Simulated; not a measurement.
**CaH$_{2}$O$_{2}$ (P-3m1) under several functionals**

**What was measured.**

“Study on Pyrolysis Characteristics of Phosphate Tailings under H2O Atmosphere”, 2024, pmc:11084758 reports, for a powder of CaH2O2: lattice constant a 3.59186 ± 0.00007 Å; lattice constant c 4.9213 ± 0.0002 Å.

Plane-wave DFT with scalar-relativistic PAW potentials. The same structure was relaxed (cell and atoms, symmetry kept) in separate runs at each level. No spin polarisation.

| level | cutoff (eV) | k mesh | V (Å³/atom) | a (Å) | c (Å) | gap (eV) | B0 (GPa) |
| --- | --- | --- | --- | --- | --- | --- | --- |
| PBEsol | 420 | 6×6×6 | 10.475 | 3.561 | 4.769 | 4.19 | – |
| PBE+D3(BJ) | 420 | 6×6×6 | 10.644 | 3.586 | 4.779 | 4.33 | – |
| PBE | 420 | 6×6×6 | 11.368 | 3.623 | 4.999 | 4.09 | – |

Problem. Where does r2SCAN (500 eV, k mesh 9×9×6) fall?

Solution. V (Å³/atom) 10.762, a (Å) 3.584, c (Å) 4.838, gap (eV) 4.90, B0 (GPa) 33. Its volume is between those of PBE+D3(BJ) and PBE. The usual order of volumes, PBEsol < PBE, holds here (10.475, 11.368 Å³/atom). As a rule PBEsol, built on the gradient expansion of slowly varying densities, lies between LDA and PBE; PBE's stronger gradient term for exchange weakens bonds. Adding D3 to PBE changes the volume by -6.4 %; the term is attractive, so it pulls cells in. In ionic crystals its C6 for cations, set by coordination number and not by charge, is often too large, so it can pull in too far. r2SCAN lies 5.3 % under PBE in volume. Each gap belongs to its own cell, so it mixes the functional's effect with that of the volume; gaps are the least found on the k mesh or on a band path.

For PBE: Against the measured lattice constant a of CaH2O2, 3.59186 Å (powder; “Study on Pyrolysis Characteristics of Phosphate Tailings under H2O Atmosphere”, 2024, pmc:11084758), the calculated 3.623 Å is off by +0.9 %. Measured lattice constant c of CaH2O2: 4.9213 Å (powder; “Study on Pyrolysis Characteristics of Phosphate Tailings under H2O Atmosphere”, 2024, pmc:11084758). This calculation gives 4.999 Å (+1.6 %). The calculations are for 0 K without zero-point motion.

An odd mesh misses points on the zone edge, so a gap read on it can be too wide.

Cost: 8 runs of about 4.2 core-minutes in all, on Intel Xeon Platinum 8259CL (Skylake/Cascade Lake), AMD EPYC 7B13 (Zen 3), AMD EPYC 7R43 (Zen 3) (shared hosts).